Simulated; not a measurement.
Be₅Au: hydrostatic pressure series

Method: DFT PBEsol, scalar-relativistic, plane waves, PAW. Settings: 420 eV cutoff, 10×10×10 k-mesh, Gaussian smearing of 0.10 eV, no spin polarisation.

Reference structure (relaxed):

```yaml
crystal:
  lattice:
    - [0.00000, 3.03608, 3.03608]
    - [3.03608, 0.00000, 3.03608]
    - [3.03608, 3.03608, 0.00000]
  atoms:
    - { symbol: Be, position: [0.37525, 0.87425, 0.37525] }
    - { symbol: Be, position: [0.37525, 0.37525, 0.87425] }
    - { symbol: Be, position: [0.37525, 0.37525, 0.37525] }
    - { symbol: Be, position: [0.87425, 0.37525, 0.37525] }
    - { symbol: Be, position: [0.75000, 0.75000, 0.75000] }
    - { symbol: Au, position: [0.00000, 0.00000, 0.00000] }
```

Cell and atoms are relaxed at each pressure within the symmetry of the start, at zero temperature, so transitions that lower the symmetry aren't seen. The k-mesh given is that at zero pressure and may differ at others. a, b and c are the lengths of the cell vectors above.

Spin–orbit coupling is left out, which can shift energies with elements as heavy as these.

Pressures computed: -2, 2, 5, 10, 20, 40 GPa.

Question: At which pressure does the cell have a = 4.275, b = 4.275 and c = 4.275 Å?

Answer: About 2 GPa, where V/V0 = 0.987.

Cost: 7 of the runs behind this (inputs of 6 atoms) took 11 to 27 s of wall time each (median 20 s), on one thread of Arm Neoverse V1 or Arm Neoverse V2. Among them: PBEsol cell relaxation, 20 s. Launch command: `dft run input.yaml --threads 1 --pin off --max-ram 2560MiB --backend cpu --events-out ev --progress --plain --runs-dir out`. The hosts were shared, and the program was a development build.
